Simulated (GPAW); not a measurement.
A run of GPAW 26.7.0:

File run.py:

```python
from ase import Atoms
from ase.eos import EquationOfState
from ase.io import Trajectory
from ase.units import GPa
from gpaw import GPAW, PW, setup_paths

setup_paths.insert(0, '.')

atoms = Atoms(['Hg', 'S'],
              cell=[[0.0, 2.92585, 2.92585],
                    [2.92585, 0.0, 2.92585],
                    [2.92585, 2.92585, 0.0]],
              scaled_positions=[[0.0, 0.0, 0.0],
                                [0.75, 0.75, 0.75]],
              pbc=True)

traj = Trajectory('eos.traj', 'w')
volumes, energies = [], []
for x in [0.94, 0.96, 0.98, 1.0, 1.02, 1.04, 1.06]:
    a = atoms.copy()
    a.set_cell(atoms.cell * x**(1 / 3), scale_atoms=True)
    calc = GPAW(mode=PW(600),
                xc='PBEsol',
                kpts={'size': (8, 8, 8), 'gamma': True},
                occupations={'name': 'fermi-dirac', 'width': 0.05},
                nbands=18,
                convergence={'density': 1e-05, 'energy': 1e-05},
                maxiter=150,
                txt=f'eos-{x:.2f}.txt')
    a.calc = calc
    energies.append(a.get_potential_energy(force_consistent=True))
    volumes.append(a.get_volume())
    p = -a.get_stress()[:3].mean() / GPa
    calc.write(f'eos-{x:.2f}.gpw')
    traj.write(a)
    print(f'{x:.2f} {volumes[-1]:10.4f} A^3 {energies[-1]:14.6f} eV {p:9.3f} GPa', flush=True)

v0, e0, B = EquationOfState(volumes, energies, eos='birchmurnaghan').fit()
print(f'V0 = {v0:.4f} A^3, E0 = {e0:.6f} eV, B0 = {B / GPa:.2f} GPa')
```

Potentials or basis: PAW data sets generated in the run's folder for this functional, pw.

The run is started by

```sh
$ gpaw-setup -f PBEsol Hg S
$ OMP_NUM_THREADS=1 python run.py
```

Hardware: 1 thread of Intel(R) Xeon(R) Processor @ 2.50GHz (Skylake/Cascade Lake) (shared host).

Q: How long does it take, and how much memory?

A: It took 3.9 min on 1 thread of Intel(R) Xeon(R) Processor @ 2.50GHz (Skylake/Cascade Lake), with other jobs on the host, peak memory 0.26 GiB. Counts: scf iterations 70, plane waves 1639, bands 18, k points 29.
